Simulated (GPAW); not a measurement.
# MgCdS2 (P4/mmm) in GPAW: notebook

The runs below take MgCdS2 through relaxation of cell and atoms, with PBEsol.

All numbers are computed with GPAW 26.7.0; they aren't measurements. Logs are shortened: lines on timing, memory, paths and dates and some standing lists are left out, and cuts for length are marked. The log counts tension as positive stress, the text compression.

**1. Starting point**

The structure is tetragonal, space group P4/mmm (No. 123). The conventional cell has a = 3.808 Å, b = 3.808 Å, c = 5.386 Å, α = 90.00°, β = 90.00°, γ = 90.00°. Cd (site symmetry 4/mmm) is surrounded by 6 S at 2.69 Å. S (site symmetry 4/mmm) is surrounded by 4 Cd at 2.69 Å and 2 Mg at 2.69 Å. Around S (site symmetry 4/mmm) lie 4 Mg at 2.69 Å and 2 Cd at 2.69 Å. Mg (site symmetry 4/mmm) has 6 S at 2.69 Å as nearest neighbours.

The cell comes from a database or a generator and needn't be the stable form of this composition.

**2. Relaxation of cell and atoms, PBEsol**

File run.py:

```python
from ase import Atoms
from ase.filters import FrechetCellFilter
from ase.io import write
from ase.optimize import BFGS
from gpaw import GPAW, PW, setup_paths

setup_paths.insert(0, '.')

atoms = Atoms(['Cd', 'S', 'S', 'Mg'],
              cell=[[3.807676, 0.0, 0.0],
                    [0.0, 3.807676, 0.0],
                    [0.0, 0.0, 5.385704]],
              scaled_positions=[[0.0, 0.0, 0.0],
                                [0.5, 0.5, 0.0],
                                [0.0, 0.0, 0.5],
                                [0.5, 0.5, 0.5]],
              pbc=True)

calc = GPAW(mode=PW(800),
            xc='PBEsol',
            kpts={'size': (5, 5, 4), 'gamma': True},
            occupations={'name': 'fermi-dirac', 'width': 0.05},
            nbands=30,
            convergence={'density': 1e-05, 'forces': 0.0001},
            maxiter=150,
            txt='gpaw.txt')
atoms.calc = calc
opt = BFGS(FrechetCellFilter(atoms), trajectory='relax.traj', logfile='-')
done = opt.run(fmax=0.02, steps=60)
calc.write('gs.gpw')
write('result.traj', atoms)
print('Converged:', done)
print('Cell:', atoms.cell.cellpar().round(4))
print('Volume:', round(atoms.get_volume(), 4))
print(atoms.get_scaled_positions().round(5))
```

Potentials or basis: PAW data sets generated in the run's folder for this functional, pw.

Launch:

```console
$ gpaw-setup -f PBEsol Cd Mg S
$ OMP_NUM_THREADS=1 python run.py
```

gpaw.txt:

```text
__  _  _
 | _ |_)|_||  |
 |__||  | ||/\| - 26.7.0

Input parameters:
  mode=PW(ecut=800.0),
  convergence={'density': 1e-05, 'forces': 0.0001},
  kpts=MonkhorstPack(size=(5, 5, 4), gamma=True),
  maxiter=150,
  nbands=30,
  occupations=Occupations(name='fermi-dirac', width=0.05),
  xc=XC(name='PBEsol')

Diagonalizing LCAO Hamiltonian
Converting LCAO to pw mode
   .--------.
  /|        |
 * |        |
 | |        |
 | |        |
 | |   Mg   |
 S |        |
 | .--------.
 |/    S   /
 Cd-------*

Atoms  # Å, Bohr magnetons
|   | symbol |        x |        y |        z |    initial magnetic moments |
|---|--------|----------|----------|----------|-----------------------------|
| 0 |     Cd | 0.000000 | 0.000000 | 0.000000 | ( 0.0000,  0.0000,  0.0000) |
| 1 |      S | 1.903838 | 1.903838 | 0.000000 | ( 0.0000,  0.0000,  0.0000) |
| 2 |      S | 0.000000 | 0.000000 | 2.692852 | ( 0.0000,  0.0000,  0.0000) |
| 3 |     Mg | 1.903838 | 1.903838 | 2.692852 | ( 0.0000,  0.0000,  0.0000) |

Unit cell  # Å
| periodic |        x |        y |        z |  lengths |    angles |
|----------|----------|----------|----------|----------|-----------|
|      yes | 3.807676 | 0.000000 | 0.000000 | 3.807676 | 90.000000 |
|      yes | 0.000000 | 3.807676 | 0.000000 | 3.807676 | 90.000000 |
|      yes | 0.000000 | 0.000000 | 5.385704 | 5.385704 | 90.000000 |

Number of symmetries: 16
Symmetry operations  # r_c * U_cc + t_c -> r_c
|    | kind |            matrix            |
|----|------|------------------------------|
|  0 |  E   |  1, 0, 0,  0, 1, 0,  0, 0, 1 |
|  1 |  σ   |  1, 0, 0,  0, 1, 0,  0, 0,-1 |
|  2 |  σ   |  1, 0, 0,  0,-1, 0,  0, 0, 1 |
|  3 |  C2  |  1, 0, 0,  0,-1, 0,  0, 0,-1 |
|  4 |  σ   |  0, 1, 0,  1, 0, 0,  0, 0, 1 |
|  5 |  C2  |  0, 1, 0,  1, 0, 0,  0, 0,-1 |
|  6 |  C4  |  0, 1, 0, -1, 0, 0,  0, 0, 1 |
|  7 |  S4  |  0, 1, 0, -1, 0, 0,  0, 0,-1 |
|  8 |  C4  |  0,-1, 0,  1, 0, 0,  0, 0, 1 |
|  9 |  S4  |  0,-1, 0,  1, 0, 0,  0, 0,-1 |
| 10 |  σ   |  0,-1, 0, -1, 0, 0,  0, 0, 1 |
| 11 |  C2  |  0,-1, 0, -1, 0, 0,  0, 0,-1 |
| 12 |  σ   | -1, 0, 0,  0, 1, 0,  0, 0, 1 |
| 13 |  C2  | -1, 0, 0,  0, 1, 0,  0, 0,-1 |
[... 217 lines left out ...]
Gap: 0.607 eV
Transition (v -> c):
  (s=0, k=8, n=16, [0.20, 0.20, 0.50]) -> (s=0, k=0, n=17, [0.00, 0.00, 0.00])
Direct/indirect transitions are different
Direct gap: 1.264 eV
Transition at: (s=0, k=0, n=16, [0.00, 0.00, 0.00])

Stress tensor  # eV/Ang^3
|        x |        y |        z |
|----------|----------|----------|
| 0.019994 | 0.000000 | 0.000000 |
| 0.000000 | 0.019994 | 0.000000 |
| 0.000000 | 0.000000 | 0.020706 |

Forces  # eV/Ang
|        x |        y |       z |
|----------|----------|---------|
|  0.00000 |  0.00000 | 0.00000 |  # Cd   0
| -0.00000 | -0.00000 | 0.00000 |  # S    1
|  0.00000 |  0.00000 | 0.00000 |  # S    2
|  0.00000 |  0.00000 | 0.00000 |  # Mg   3

Interpolating wave functions to new cell
   .--------.
  /|        |
 * |        |
 | |        |
 | |        |
 S |   Mg   |
 | |        |
 | .--------.
 |/    S   /
 Cd-------*

Atoms  # Å, Bohr magnetons
|   | symbol |        x |        y |        z |    initial magnetic moments |
|---|--------|----------|----------|----------|-----------------------------|
| 0 |     Cd | 0.000000 | 0.000000 | 0.000000 | ( 0.0000,  0.0000,  0.0000) |
| 1 |      S | 1.901186 | 1.901186 | 0.000000 | ( 0.0000,  0.0000,  0.0000) |
| 2 |      S | 0.000000 | 0.000000 | 2.688967 | ( 0.0000,  0.0000,  0.0000) |
| 3 |     Mg | 1.901186 | 1.901186 | 2.688967 | ( 0.0000,  0.0000,  0.0000) |

Unit cell  # Å
| periodic |        x |        y |        z |  lengths |    angles |
|----------|----------|----------|----------|----------|-----------|
|      yes | 3.802372 | 0.000000 | 0.000000 | 3.802372 | 90.000000 |
|      yes | 0.000000 | 3.802372 | 0.000000 | 3.802372 | 90.000000 |
|      yes | 0.000000 | 0.000000 | 5.377935 | 5.377935 | 90.000000 |

Number of symmetries: 16
Symmetry operations  # r_c * U_cc + t_c -> r_c
|    | kind |            matrix            |
|----|------|------------------------------|
|  0 |  E   |  1, 0, 0,  0, 1, 0,  0, 0, 1 |
|  1 |  σ   |  1, 0, 0,  0, 1, 0,  0, 0,-1 |
|  2 |  σ   |  1, 0, 0,  0,-1, 0,  0, 0, 1 |
|  3 |  C2  |  1, 0, 0,  0,-1, 0,  0, 0,-1 |
|  4 |  σ   |  0, 1, 0,  1, 0, 0,  0, 0, 1 |
|  5 |  C2  |  0, 1, 0,  1, 0, 0,  0, 0,-1 |
|  6 |  C4  |  0, 1, 0, -1, 0, 0,  0, 0, 1 |
|  7 |  S4  |  0, 1, 0, -1, 0, 0,  0, 0,-1 |
|  8 |  C4  |  0,-1, 0,  1, 0, 0,  0, 0, 1 |
|  9 |  S4  |  0,-1, 0,  1, 0, 0,  0, 0,-1 |
| 10 |  σ   |  0,-1, 0, -1, 0, 0,  0, 0, 1 |
| 11 |  C2  |  0,-1, 0, -1, 0, 0,  0, 0,-1 |
| 12 |  σ   | -1, 0, 0,  0, 1, 0,  0, 0, 1 |
| 13 |  C2  | -1, 0, 0,  0, 1, 0,  0, 0,-1 |
[... 214 lines left out ...]
Gap: 0.614 eV
Transition (v -> c):
  (s=0, k=8, n=16, [0.20, 0.20, 0.50]) -> (s=0, k=0, n=17, [0.00, 0.00, 0.00])
Direct/indirect transitions are different
Direct gap: 1.279 eV
Transition at: (s=0, k=0, n=16, [0.00, 0.00, 0.00])

Stress tensor  # eV/Ang^3
|        x |        y |        z |
|----------|----------|----------|
| 0.018199 | 0.000000 | 0.000000 |
| 0.000000 | 0.018199 | 0.000000 |
| 0.000000 | 0.000000 | 0.018894 |

Forces  # eV/Ang
|       x |       y |       z |
|---------|---------|---------|
| 0.00000 | 0.00000 | 0.00000 |  # Cd   0
| 0.00000 | 0.00000 | 0.00000 |  # S    1
| 0.00000 | 0.00000 | 0.00000 |  # S    2
| 0.00000 | 0.00000 | 0.00000 |  # Mg   3

Interpolating wave functions to new cell

             Mg
       S

             S
       Cd

Atoms  # Å, Bohr magnetons
|   | symbol |         x |         y |         z |    initial magnetic moments |
|---|--------|-----------|-----------|-----------|-----------------------------|
| 0 |     Cd |  0.000000 |  0.000000 |  0.000000 | ( 0.0000,  0.0000,  0.0000) |
| 1 |      S |  1.875491 |  1.875491 | -0.000000 | ( 0.0000,  0.0000,  0.0000) |
| 2 |      S | -0.000000 | -0.000000 |  2.651246 | ( 0.0000,  0.0000,  0.0000) |
| 3 |     Mg |  1.875491 |  1.875491 |  2.651246 | ( 0.0000,  0.0000,  0.0000) |

Unit cell  # Å
| periodic |         x |        y |         z |  lengths |    angles |
|----------|-----------|----------|-----------|----------|-----------|
|      yes |  3.750981 | 0.000000 | -0.000000 | 3.750981 | 90.000000 |
|      yes |  0.000000 | 3.750981 | -0.000000 | 3.750981 | 90.000000 |
|      yes | -0.000000 | 0.000000 |  5.302492 | 5.302492 | 90.000000 |

Number of symmetries: 16
Symmetry operations  # r_c * U_cc + t_c -> r_c
|    | kind |            matrix            |
|----|------|------------------------------|
|  0 |  E   |  1, 0, 0,  0, 1, 0,  0, 0, 1 |
|  1 |  σ   |  1, 0, 0,  0, 1, 0,  0, 0,-1 |
|  2 |  σ   |  1, 0, 0,  0,-1, 0,  0, 0, 1 |
|  3 |  C2  |  1, 0, 0,  0,-1, 0,  0, 0,-1 |
|  4 |  σ   |  0, 1, 0,  1, 0, 0,  0, 0, 1 |
|  5 |  C2  |  0, 1, 0,  1, 0, 0,  0, 0,-1 |
|  6 |  C4  |  0, 1, 0, -1, 0, 0,  0, 0, 1 |
|  7 |  S4  |  0, 1, 0, -1, 0, 0,  0, 0,-1 |
|  8 |  C4  |  0,-1, 0,  1, 0, 0,  0, 0, 1 |
|  9 |  S4  |  0,-1, 0,  1, 0, 0,  0, 0,-1 |
| 10 |  σ   |  0,-1, 0, -1, 0, 0,  0, 0, 1 |
| 11 |  C2  |  0,-1, 0, -1, 0, 0,  0, 0,-1 |
| 12 |  σ   | -1, 0, 0,  0, 1, 0,  0, 0, 1 |
| 13 |  C2  | -1, 0, 0,  0, 1, 0,  0, 0,-1 |
[... 216 lines left out ...]
Gap: 0.667 eV
Transition (v -> c):
  (s=0, k=11, n=16, [0.40, 0.00, 0.50]) -> (s=0, k=0, n=17, [0.00, 0.00, 0.00])
Direct/indirect transitions are different
Direct gap: 1.419 eV
Transition at: (s=0, k=0, n=16, [0.00, 0.00, 0.00])

Stress tensor  # eV/Ang^3
|         x |         y |         z |
|-----------|-----------|-----------|
| -0.001280 |  0.000000 |  0.000000 |
|  0.000000 | -0.001280 |  0.000000 |
|  0.000000 |  0.000000 | -0.000842 |

Forces  # eV/Ang
|       x |       y |       z |
|---------|---------|---------|
| 0.00000 | 0.00000 | 0.00000 |  # Cd   0
| 0.00000 | 0.00000 | 0.00000 |  # S    1
| 0.00000 | 0.00000 | 0.00000 |  # S    2
| 0.00000 | 0.00000 | 0.00000 |  # Mg   3

Interpolating wave functions to new cell

             Mg
       S

             S
       Cd

Atoms  # Å, Bohr magnetons
|   | symbol |         x |         y |         z |    initial magnetic moments |
|---|--------|-----------|-----------|-----------|-----------------------------|
| 0 |     Cd |  0.000000 |  0.000000 |  0.000000 | ( 0.0000,  0.0000,  0.0000) |
| 1 |      S |  1.876928 |  1.876928 | -0.000000 | ( 0.0000,  0.0000,  0.0000) |
| 2 |      S | -0.000000 | -0.000000 |  2.653275 | ( 0.0000,  0.0000,  0.0000) |
| 3 |     Mg |  1.876928 |  1.876928 |  2.653275 | ( 0.0000,  0.0000,  0.0000) |

Unit cell  # Å
| periodic |        x |         y |         z |  lengths |    angles |
|----------|----------|-----------|-----------|----------|-----------|
|      yes | 3.753857 | -0.000000 |  0.000000 | 3.753857 | 90.000000 |
|      yes | 0.000000 |  3.753857 | -0.000000 | 3.753857 | 90.000000 |
|      yes | 0.000000 | -0.000000 |  5.306550 | 5.306550 | 90.000000 |

Number of symmetries: 16
Symmetry operations  # r_c * U_cc + t_c -> r_c
|    | kind |            matrix            |
|----|------|------------------------------|
|  0 |  E   |  1, 0, 0,  0, 1, 0,  0, 0, 1 |
|  1 |  σ   |  1, 0, 0,  0, 1, 0,  0, 0,-1 |
|  2 |  σ   |  1, 0, 0,  0,-1, 0,  0, 0, 1 |
|  3 |  C2  |  1, 0, 0,  0,-1, 0,  0, 0,-1 |
|  4 |  σ   |  0, 1, 0,  1, 0, 0,  0, 0, 1 |
|  5 |  C2  |  0, 1, 0,  1, 0, 0,  0, 0,-1 |
|  6 |  C4  |  0, 1, 0, -1, 0, 0,  0, 0, 1 |
|  7 |  S4  |  0, 1, 0, -1, 0, 0,  0, 0,-1 |
|  8 |  C4  |  0,-1, 0,  1, 0, 0,  0, 0, 1 |
|  9 |  S4  |  0,-1, 0,  1, 0, 0,  0, 0,-1 |
| 10 |  σ   |  0,-1, 0, -1, 0, 0,  0, 0, 1 |
| 11 |  C2  |  0,-1, 0, -1, 0, 0,  0, 0,-1 |
| 12 |  σ   | -1, 0, 0,  0, 1, 0,  0, 0, 1 |
| 13 |  C2  | -1, 0, 0,  0, 1, 0,  0, 0,-1 |
[... 213 lines left out ...]
Gap: 0.664 eV
Transition (v -> c):
  (s=0, k=11, n=16, [0.40, 0.00, 0.50]) -> (s=0, k=0, n=17, [0.00, 0.00, 0.00])
Direct/indirect transitions are different
Direct gap: 1.412 eV
Transition at: (s=0, k=0, n=16, [0.00, 0.00, 0.00])

Stress tensor  # eV/Ang^3
|         x |         y |        z |
|-----------|-----------|----------|
| -0.000094 |  0.000000 | 0.000000 |
|  0.000000 | -0.000094 | 0.000000 |
|  0.000000 |  0.000000 | 0.000344 |

Forces  # eV/Ang
|        x |        y |       z |
|----------|----------|---------|
|  0.00000 | -0.00000 | 0.00000 |  # Cd   0
| -0.00000 |  0.00000 | 0.00000 |  # S    1
| -0.00000 |  0.00000 | 0.00000 |  # S    2
|  0.00000 | -0.00000 | 0.00000 |  # Mg   3

# Writing to gs.gpw (mode='')
```

Wall time 2.4 min (1 thread of Intel Xeon Platinum 8259CL at 2.50GHz (Skylake/Cascade Lake), shared host); peak memory 0.27 GiB.

What came out:

```yaml
Free_energy: -15.9308 eV
Relaxed_volume: 18.69 Å³/atom
Relaxed_cell: a = 3.754 Å, b = 3.754 Å, c = 5.307 Å, α = 90.00°, β = 90.00°, γ = 90.00°
Space_group_after_relaxing_to_0.05_Å: P4/mmm (No. 123)
Energy_gained_by_relaxing: 8.6 meV/atom
Ionic_steps: 4
Pressure_after_relaxing: 0.0 GPa
Band_gap_on_the_k_mesh: 0.66 eV, indirect (least direct gap 1.41 eV)
```

Step by step:
```
step  energy change (eV)  largest force (eV/Å)  pressure (GPa)  volume (Å³)
   1              0.0000                0.0000           -3.24        78.08
   2             -0.0063                0.0000           -2.95        77.75
   3             -0.0341                0.0000            0.18        74.61
   4             -0.0343                0.0000           -0.01        74.78
```

Final structure:
```
Cd S Mg
1.0
     3.75386    0.00000    0.00000
     0.00000    3.75386    0.00000
     0.00000    0.00000    5.30655
Cd S Mg
1 2 1
Cartesian
  0.0000 0.0000 0.0000
  1.8769 1.8769 0.0000
  0.0000 0.0000 2.6533
  1.8769 1.8769 2.6533
```

Caveat: the real-space grid changes only in steps as the cell moves; an odd mesh through Γ misses points on the zone boundary, where band edges often lie. Expect the measured gap to be larger: semilocal functionals such as PBEsol lack the derivative discontinuity.

**3. Relaxation of cell and atoms, PBEsol, target pressure 2 GPa, at which the enthalpy is minimised**

Edit run.py of step 2 so:

```diff
@@ -4,2 +4,3 @@
 from ase.optimize import BFGS
+from ase.units import GPa
 from gpaw import GPAW, PW, setup_paths
@@ -27,3 +28,3 @@
 atoms.calc = calc
-opt = BFGS(FrechetCellFilter(atoms), trajectory='relax.traj', logfile='-')
+opt = BFGS(FrechetCellFilter(atoms, scalar_pressure=2 * GPa), trajectory='relax.traj', logfile='-')
 done = opt.run(fmax=0.02, steps=60)
```

Potentials or basis: PAW data sets generated in the run's folder for this functional, pw.

Launch:

```console
$ gpaw-setup -f PBEsol Cd Mg S
$ OMP_NUM_THREADS=1 python run.py
```

Wall time 2.5 min (1 thread of Intel Xeon Platinum 8259CL at 2.50GHz (Skylake/Cascade Lake), shared host); peak memory 0.27 GiB.

It converged, with:

```yaml
Free_energy: -15.9204 eV
Relaxed_volume: 18.27 Å³/atom
Relaxed_cell: a = 3.725 Å, b = 3.725 Å, c = 5.266 Å, α = 90.00°, β = 90.00°, γ = 90.00°
Space_group_after_relaxing_to_0.05_Å: P4/mmm (No. 123)
Energy_change_on_relaxing_the_enthalpy_is_what_falls: -6.0 meV/atom
Ionic_steps: 4
Pressure_after_relaxing: 2.0 GPa
Band_gap_on_the_k_mesh: 0.69 eV, indirect (least direct gap 1.49 eV)
```

The path:
```tsv
step	energy change (eV)	largest force (eV/Å)	pressure (GPa)	volume (Å³)
1	0.0000	0.0000	-3.24	78.08
2	-0.0099	0.0000	-2.77	77.55
3	-0.0183	0.0000	2.46	72.70
4	-0.0238	0.0000	1.97	73.09
```

Final structure:
```cif
data_structure
_symmetry_space_group_name_H-M 'P 1'
_symmetry_Int_Tables_number 1
_cell_length_a 3.7254
_cell_length_b 3.7254
_cell_length_c 5.2664
_cell_angle_alpha 90.000
_cell_angle_beta 90.000
_cell_angle_gamma 90.000
_cell_volume 73.09
loop_
_atom_site_label
_atom_site_type_symbol
_atom_site_fract_x
_atom_site_fract_y
_atom_site_fract_z
_atom_site_occupancy
Cd1 Cd 0.00000 0.00000 0.00000 1
S1 S 0.50000 0.50000 0.00000 1
S2 S 0.00000 0.00000 0.50000 1
Mg1 Mg 0.50000 0.50000 0.50000 1
```

Levels at points of the mesh, in eV from the valence-band top:
```tsv
k point	band 13	band 14	band 15	band 16	band 17	band 18	band 19	band 20	band 21	band 22
(0.00, 0.00, 0.00)	-2.45	-2.45	-0.81	-0.80	-0.80	0.69	2.43	4.47	8.09	8.09
(0.00, 0.00, 0.50)	-2.75	-1.86	-1.86	-1.43	-1.43	3.45	4.05	4.86	6.81	7.00
```

Caveat: the real-space grid changes only in steps as the cell moves; an odd mesh through Γ misses points on the zone boundary, where band edges often lie.
